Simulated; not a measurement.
The system is CrTe2.

```
Te Cr
1.0
     3.86326    0.00000    0.00000
    -1.93163    3.34568    0.00000
     0.00000    0.00000    6.19955
Te Cr
2 1
Direct
  0.66667 0.33333 0.74788
  0.33333 0.66667 0.25212
  0.00000 0.00000 0.50000
```

The cell is a database's computed one.

Alike in all runs: program unnamed; functional PBEsol; potentials or basis built-in PAW; cutoff 420 eV (not typed: the program's choice for these potentials); k mesh 7 × 7 × 4; occupations fermi-dirac, width 0.05 eV.

The same cell was started in several ways:

```csv
start,free energy over the lowest (meV/atom),net moment (μB),site or absolute moments (μB),gap
"collinear spin, ferromagnetic start of up to 2.2 μB; fixed moment 2.2",0.0,2.20,Te -0.19; Cr +2.63,-
"collinear spin, ferromagnetic start of up to 0.8 μB; fixed moment 0.8",223.5,0.80,Te -0.13; Cr +1.19,-
"collinear spin, ferromagnetic start of up to 1.5 μB; fixed moment 1.5",113.5,1.50,Te -0.21; Cr +2.09,-
"collinear spin, program default start; fixed moment 0",276.1,0.00,-,-
"collinear spin, ferromagnetic start of up to 3 μB; fixed moment 3",20.4,3.00,Te -0.05; Cr +2.86,-
"collinear spin, ferromagnetic start of up to 4.5 μB; fixed moment 4.5",365.1,4.50,Te +0.23; Cr +3.22,-
"collinear spin, ferromagnetic start of up to 3.8 μB; fixed moment 3.8",164.0,3.80,Te +0.11; Cr +3.01,-
"collinear spin, ferromagnetic start of up to 6 μB; fixed moment 6",981.7,6.00,Te +0.46; Cr +3.72,-
```

All polarised runs hold their moment fixed, so the table maps the energy against it. A still lower state may exist.

Caveats: the total moment is fixed, so each spin has its own Fermi level; a cell with one magnetic atom can't hold antiferromagnetic order, which such compounds often take (some runs); forces of over 1 eV/Å show positions far from the minimum, so gaps and moduli don't describe the material at rest (some runs).

Timing: 8 timed runs behind this (PBEsol single point; inputs of 3 atoms) took 3.7 to 9.7 s of wall time each (median 5.7 s), on 2 threads of Arm Neoverse V2. Launch command: `dft run input.yaml --threads 2 --pin off --max-ram 5632MiB --backend cpu --events-out ev --progress --plain --runs-dir out`. The hosts were shared, and the program was a development build.
